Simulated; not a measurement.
## LDA, PBE, PBEsol and r²SCAN on Y

```yaml
crystal:
  lattice:
    - [0.00000, 2.48500, 2.48500]
    - [2.48500, 0.00000, 2.48500]
    - [2.48500, 2.48500, 0.00000]
  atoms:
    - { symbol: Y, position: [0.00000, 0.00000, 0.00000] }
```

The cell is COD entry 1534898, as deposited and not checked against the literature; nothing was relaxed.

One fixed cell is solved with several functionals by all-electron LAPW, scalar-relativistically. A positive pressure means that the functional wants a larger cell.

Settings: a Γ-centred 14×14×14 k mesh, Fermi–Dirac smearing of 0.03 eV, basis error target 1 meV/atom, no spin polarisation.

| setting | P (GPa) | lowest level at Γ above −25 eV, from the valence-band top or, without a gap, the Fermi level (eV) |
| --- | --- | --- |
| PBE | 2.38 | -22.18 |
| LDA | -1.77 | -22.11 |
| PBEsol | 0.17 | -22.11 |
| r²SCAN | 3.36 | -23.04 |

Timing: 4 timed runs behind this took 6.2 to 7.6 s of wall time each, on one thread (processor not recorded). The program was a development build.
